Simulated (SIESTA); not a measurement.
Crystal: TiSi.

```
Ti Si
1.0
     3.79895    0.00000    0.00000
     0.00000    1.80670    2.13948
     0.00000   -1.80670    2.13948
Ti Si
1 1
Direct
  0.00000 0.04484 0.04484
  0.50000 0.55666 0.55666
```

The cell comes from a database or a generator and needn't be the stable form of this composition.

| Item | Value |
| --- | --- |
| Program | SIESTA 5.4.2 |
| Task | single point |
| Functional | PBE |
| Potentials or basis | PseudoDojo 0.4 standard (PBE files) |
| Basis | DZP (energy shift 0.002 Ry) |
| Grid cutoff | 800 Ry |
| Energy shift | 0.002 Ry |
| k mesh | 7 × 10 × 10 |
| Occupations | fermi-dirac, width 0.05 eV |
| Spin | no spin polarisation |

On this cell: pressure 0.3 GPa; largest force 0.049 eV/Å; band gap on the k mesh none (metal or under the smearing width).

The same run follows on a disturbed copy (atoms moved at random, drawn with an rms of 0.05 Å):

```xyz
2
Lattice="3.7989 0.0000 0.0000 0.0000 1.8067 2.1395 0.0000 -1.8067 2.1395" Properties=species:S:1:pos:R:3 pbc="T T T"
Ti    0.0070   -0.0256    0.2241
Si    1.9107   -0.0177    2.3994
```

Task: What changes?

Result: The energy (extrapolated to zero smearing) moves by -0.2 meV/atom; pressure 0.3 GPa; largest force 0.072 eV/Å; band gap on the k mesh none (metal or under the smearing width).

Forces on the atoms (eV/Å):
```
Ti   0.038  0.051  0.034
Si  -0.038 -0.051 -0.034
```

Stress tensor (GPa, compression positive):
```
 1.35  0.00  0.02
 0.00  0.52  0.00
 0.02  0.00 -1.05
```

Caveats: semicore shells carry a single zeta, which can move pressures by several GPa and volumes by a few percent; the basis of atomic orbitals isn't converged, which shifts pressures, moduli and gaps.

Cost: of two timed runs behind this (PBE single point; inputs of 2 atoms), the shorter took 4.9 min of wall time and the longer 5 min, on one thread of Intel Xeon at 2.5 GHz (Skylake/Cascade Lake). Launch command: `siesta < TiSi.fdf > TiSi.out 2>&1`. The hosts were shared, so the times are rough.
